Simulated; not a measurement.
IrOsRu: what symmetry allows forces and stress to be

```
Ru Os Ir
1.0
     2.72726    0.00000    0.00000
    -1.36363    2.36187    0.00000
     0.00000    0.00000    6.67351
Ru Os Ir
1 1 1
Direct
  0.33333 0.66667 0.66111
  0.66667 0.33333 0.33812
  0.01905 0.03811 0.00077
```

Method: DFT PBEsol, scalar-relativistic, plane waves, PAW.

Settings: cutoff 420 eV, Γ-centred mesh 18×18×6 on the computed 3-atom cell, Gaussian smearing of 0.10 eV; no spin polarisation.

This distorted cell has space group Cm, with 2 operations.

Q: Without a calculation: in which directions can each atom feel a force?

A: A force must be left unchanged by every operation that keeps its atom in place, so it lies in the space that those operations leave fixed. Atoms that the group maps onto each other feel forces of one size.
```json
{"atom": "Ru1", "site symmetry": "m", "operations at the site": "2", "equivalent to atom": "1", "allowed force (Cartesian)": "in the plane normal to (1.00, 0.00, 0.00)"}
{"atom": "Os2", "site symmetry": "m", "operations at the site": "2", "equivalent to atom": "2", "allowed force (Cartesian)": "in the plane normal to (1.00, 0.00, 0.00)"}
{"atom": "Ir3", "site symmetry": "m", "operations at the site": "2", "equivalent to atom": "3", "allowed force (Cartesian)": "in the plane normal to (1.00, 0.00, 0.00)"}
```

That leaves 6 independent force components of 9, tied by 2 conditions that the forces sum to zero, so 4 remain. A relaxation in this cell that keeps the symmetry moves the atoms in these directions alone.

Q: And the stress tensor?

A: It must be invariant under the point group, which leaves 4 independent components: xz, xy vanish.

Q: Do the computed values obey this?

A: Yes. Forces (eV/Å):
```
Ru1  0.000  0.152 -0.071
Os2  0.000  0.195  0.077
Ir3  0.000 -0.347 -0.006
```

Stress (GPa, compression positive, xx yy zz yz xz xy): -13.97 -14.10 -12.01 0.14 0.00 0.00. The program imposes the same operations on density, forces and stress, so this confirms the analysis and is no independent test of the calculation.

Spin–orbit coupling is left out, which can shift energies with elements as heavy as these.

Run time: the PBEsol single point behind this (3 atoms in its input) needed 23 s of wall time on one thread (processor not recorded). The command was `dft run input.yaml --threads 1 --pin off --max-ram 1331MiB --backend cpu --events-out ev --progress --plain --runs-dir out`. The program was a development build.
